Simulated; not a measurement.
Sr$_{3}$MoO$_{6}$: energy from the work of forces and stress

```
Sr Mo O
1.0
     0.00000    4.29529    4.29529
     4.29529    0.00000    4.29529
     4.29529    4.29529    0.00000
Sr Mo O
3 1 6
Cartesian
  2.1476 2.1476 2.1476
  6.4429 6.4429 6.4429
  4.2953 4.2953 4.2953
  0.0000 0.0000 0.0000
  1.9381 4.2953 4.2953
  6.6525 4.2953 4.2953
  4.2953 1.9381 4.2953
  4.2953 6.6525 4.2953
  4.2953 4.2953 1.9381
  4.2953 4.2953 6.6525
```

Level of theory: DFT PBE, scalar-relativistic, plane waves, PAW.

Plane waves to 420 eV, a k mesh through Γ of 6×6×6 on the computed 10-atom cell and Gaussian smearing (0.02 eV); no spin polarisation.

At the start the stress (GPa, compression positive, xx yy zz yz xz xy) is -2.37 -2.37 -2.37 0.00 0.00 0.00 and the forces (eV/Å) are Sr1 (0.00, 0.00, 0.00); Sr2 (0.00, 0.00, 0.00); Sr3 (0.00, 0.00, 0.00); Mo4 (0.00, 0.00, 0.00); O5 (-0.44, 0.00, 0.00); O6 (0.44, 0.00, 0.00); O7 (0.00, -0.44, 0.00); O8 (0.00, 0.44, 0.00); O9 (0.00, 0.00, -0.44); O10 (0.00, 0.00, 0.44). Each variant moves atoms by u and then strains the cell by ε, so an atom ends at (r + u)(1 + ε); shears are tensor components, each standing twice in ε. The starting volume is 158.49 Å³.

Variant 1: strain (xx yy zz yz xz xy, %) 3.01 2.30 2.22 -0.28 0.32 -0.08, moves (Å) Sr1 (-0.007, -0.014, 0.011); Sr2 (-0.011, -0.008, 0.029); Sr3 (0.006, 0.002, -0.003); Mo4 (0.023, -0.018, -0.011); O5 (0.032, -0.031, 0.007); O6 (-0.020, 0.013, 0.018); O7 (-0.006, -0.010, -0.012); O8 (-0.003, 0.002, -0.009); O9 (0.008, 0.033, -0.002); O10 (-0.021, 0.031, -0.027). There the stress is -10.60 -9.93 -9.92 0.29 -0.43 0.33 GPa and the forces (eV/Å) are Sr1 (0.03, -0.06, 0.04); Sr2 (0.05, -0.06, -0.06); Sr3 (0.09, -0.17, -0.05); Mo4 (-0.30, 0.40, 0.15); O5 (-1.61, 0.05, -0.17); O6 (1.48, -0.15, -0.02); O7 (0.20, -1.18, -0.06); O8 (-0.06, 1.28, -0.11); O9 (0.02, -0.02, -1.32); O10 (0.11, -0.09, 1.60).

Variant 2: strain (xx yy zz yz xz xy, %) 0.18 0.18 0.18 4.00 4.00 -4.00, moves (Å) Sr1 (0.001, 0.001, -0.001); Sr2 (-0.001, -0.001, 0.001); O5 (0.093, 0.120, -0.120); O6 (-0.093, -0.120, 0.120); O7 (0.120, 0.093, -0.120); O8 (-0.120, -0.093, 0.120); O9 (-0.120, -0.120, 0.093); O10 (0.120, 0.120, -0.093). There the stress is -6.11 -6.11 -6.11 -0.78 -0.78 0.78 GPa and the forces (eV/Å) are Sr1 (0.56, 0.56, -0.56); Sr2 (-0.56, -0.56, 0.56); Sr3 (0.00, 0.00, 0.00); Mo4 (0.00, 0.00, 0.00); O5 (-3.06, -0.27, 0.27); O6 (3.06, 0.27, -0.27); O7 (-0.27, -3.06, 0.27); O8 (0.27, 3.06, -0.27); O9 (0.27, 0.27, -3.06); O10 (-0.27, -0.27, 3.06).

Variant 3: strain (xx yy zz yz xz xy, %) 0.60 0.60 0.60 0.00 0.00 0.00, moves (Å) O5 (0.194, 0.000, 0.000); O6 (-0.194, 0.000, 0.000); O7 (0.000, 0.194, 0.000); O8 (0.000, -0.194, 0.000); O9 (0.000, 0.000, 0.194); O10 (0.000, 0.000, -0.194). There the stress is -7.01 -7.01 -7.01 0.00 0.00 0.00 GPa and the forces (eV/Å) are Sr1 (0.00, 0.00, 0.00); Sr2 (0.00, 0.00, 0.00); Sr3 (0.00, 0.00, 0.00); Mo4 (0.00, 0.00, 0.00); O5 (-5.95, 0.00, 0.00); O6 (5.95, 0.00, 0.00); O7 (0.00, -5.95, 0.00); O8 (0.00, 5.95, 0.00); O9 (0.00, 0.00, -5.95); O10 (0.00, 0.00, 5.95).

Variant 4: strain (xx yy zz yz xz xy, %) 0.94 1.20 0.74 -0.32 -0.07 -0.50, moves (Å) Sr1 (-0.039, 0.028, 0.028); Sr2 (0.062, -0.020, 0.108); Sr3 (0.012, -0.020, -0.177); Mo4 (0.043, -0.041, 0.008); O5 (0.054, -0.018, 0.044); O6 (-0.089, 0.040, -0.083); O7 (-0.076, -0.052, -0.014); O8 (-0.031, -0.002, 0.037); O9 (0.047, 0.069, -0.023); O10 (0.017, 0.016, 0.071). There the stress is -4.51 -5.73 -2.89 0.07 -0.77 0.89 GPa and the forces (eV/Å) are Sr1 (0.08, -0.34, 0.00); Sr2 (0.02, 0.10, -0.23); Sr3 (-0.03, -0.26, 2.15); Mo4 (-0.34, 0.66, -0.82); O5 (-1.35, 0.10, -0.21); O6 (1.77, -0.55, 0.31); O7 (0.27, -0.10, 0.15); O8 (-0.40, 0.62, -0.05); O9 (-0.36, 0.13, -0.99); O10 (0.34, -0.35, -0.32).

**Question.** Estimate each change of free energy from forces and stresses by the trapezoid rule along the path (r + tu)(1 + tε), t from 0 to 1, and compare with the computed change.

**Answer.** The derivative of the energy along the path is −F·u(1 + tε) for the atoms and −V σ(1 + tε)⁻¹ : ε for the cell, with F, σ and V taken at t (σ positive in compression; 1 eV/Å³ = 160.2 GPa). Averaging t = 0 and t = 1 gives, in meV per atom:
```tsv
variant	work on atoms	work on cell	sum	computed
1	8.2	48.9	57.1	59.0
2	107.6	8.8	116.4	129.5
3	373.4	8.5	381.9	411.1
4	38.7	10.4	49.1	52.6
```

The rule is exact for a quadratic energy surface and overshoots a term ct³ by c/2, so the difference between the last two columns measures the net anharmonic part along the path (terms of opposite sign can cancel, and the finite basis adds a little): 3 to 10 % here.

Cost: 5 runs of about 6.3 core-minutes in all, on Arm Neoverse N1 (shared hosts).